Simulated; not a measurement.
Crystal: ScGe.

```
Ge Sc
1.0
     2.00485   -5.05084    0.00000
     2.00485    5.05084    0.00000
     0.00000    0.00000    3.77495
Ge Sc
2 2
Direct
  0.41049 0.58951 0.75000
  0.58951 0.41049 0.25000
  0.13699 0.86301 0.75000
  0.86301 0.13699 0.25000
```

The cell comes from a database or a generator and needn't be the stable form of this composition.

- Program: an electronic-structure code
- Task: relaxation of cell and atoms
- Functional: BLYP
- Potentials or basis: built-in PAW
- Cutoff: 420 eV (not typed: the program's choice for these potentials)
- k mesh: 5 × 5 × 5
- Occupations: fermi-dirac, width 0.05 eV
- Spin: no spin polarisation

At the start: volume 19.11 Å³/atom.

**Question.** How do energy, volume and symmetry change on relaxing?

**Answer.** It ends after 6 steps and the volume is 20.15 Å³/atom (+5.4 %); space group Cmcm (No. 63, to 0.05 Å).

The path:
| step | energy change (eV) | largest force (eV/Å) | volume (Å³) |
| --- | --- | --- | --- |
| 1 | 0.0000 | 0.2966 | 76.45 |
| 2 | -0.0362 | 0.2248 | 83.33 |
| 3 | -0.0676 | 0.0396 | 80.74 |
| 4 | -0.0684 | 0.0155 | 80.61 |
| 5 | -0.0684 | 0.0019 | 80.60 |
| 6 | -0.0692 | 0.0019 | 80.60 |

Final structure:
```cif
data_structure
_symmetry_space_group_name_H-M 'P 1'
_symmetry_Int_Tables_number 1
_cell_length_a 5.5185
_cell_length_b 5.5185
_cell_length_c 3.8743
_cell_angle_alpha 90.000
_cell_angle_beta 90.000
_cell_angle_gamma 136.913
_cell_volume 80.60
loop_
_atom_site_label
_atom_site_type_symbol
_atom_site_fract_x
_atom_site_fract_y
_atom_site_fract_z
_atom_site_occupancy
Ge1 Ge 0.40674 0.59326 0.75000 1
Ge2 Ge 0.59326 0.40674 0.25000 1
Sc1 Sc 0.13427 0.86573 0.75000 1
Sc2 Sc 0.86573 0.13427 0.25000 1
```

Caveat: the plane-wave basis is chosen anew once the cell has moved, so the energies of steps on either side of that aren't comparable; the PAW data sets come from PBE, with cores solved anew for the run's functional, which leaves a small shift of forces and pressure.

The BLYP cell relaxation behind this (4 atoms in its input) took 15 s on 2 threads of Arm Neoverse V2, with a peak memory of 0.41 GiB. Command: `dft run input.yaml --threads 2 --pin off --max-ram 5632MiB --backend cpu --events-out ev --progress --plain --runs-dir out`. The host was shared, and the program was a development build.
